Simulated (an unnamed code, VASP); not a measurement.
## One calculation of BN, two programs

```xyz
4
Lattice="2.5032 0.0000 0.0000 -1.2516 2.1679 0.0000 0.0000 0.0000 4.1416" Properties=species:S:1:pos:R:3 pbc="T T T"
B     1.2516    0.7226    0.0017
B     0.0000    1.4452    2.0725
N     1.2516    0.7226    1.5514
N     0.0000    1.4452    3.6222
```

Alike in both runs: functional PBE; dispersion D3(BJ); k mesh 18 × 18 × 8; occupations gaussian, width 0.02 eV; no spin polarisation.

The unnamed code relaxed the structure, and its values are those at the end. VASP's run is a single point on that final structure, the one shown.

```csv
,VASP,unnamed code
version,VASP 6.6.1,unnamed code
potentials or method,"VASP PAW PBE potentials, release 64 (B, N)","scalar-relativistic, plane waves, PAW"
plane-wave cutoff (eV),520,420
valence electrons in the cell,16,16
```

```tsv
	VASP	unnamed code	unnamed code less VASP
gap on the k mesh at the Fermi level (eV)	5.08	5.10	+0.017
least direct gap on the mesh (eV)	8.52	8.52	+0.009
pressure (GPa)	19.2	18.7	-0.44
```

Caveats: so large a pressure means that the cell lies far from this level's equilibrium, or that cutoff or potentials fall short (VASP). PBE gaps usually lie below the measured ones, often by a third to a half. A k mesh can miss the band edges.

Run times:

- unnamed code: 80 s of wall time on 1 thread of an Intel Xeon at 2.5 GHz (Skylake/Cascade Lake), started by `dft run input.yaml --threads 1 --pin off --max-ram 3072MiB --backend cpu --events-out ev --progress --plain --runs-dir out`.

Each run was timed once on a shared host, so it is rough. The unnamed code's time covers its whole relaxation, of 7 steps. The unnamed code was a development build. These times show the scale of the cost.
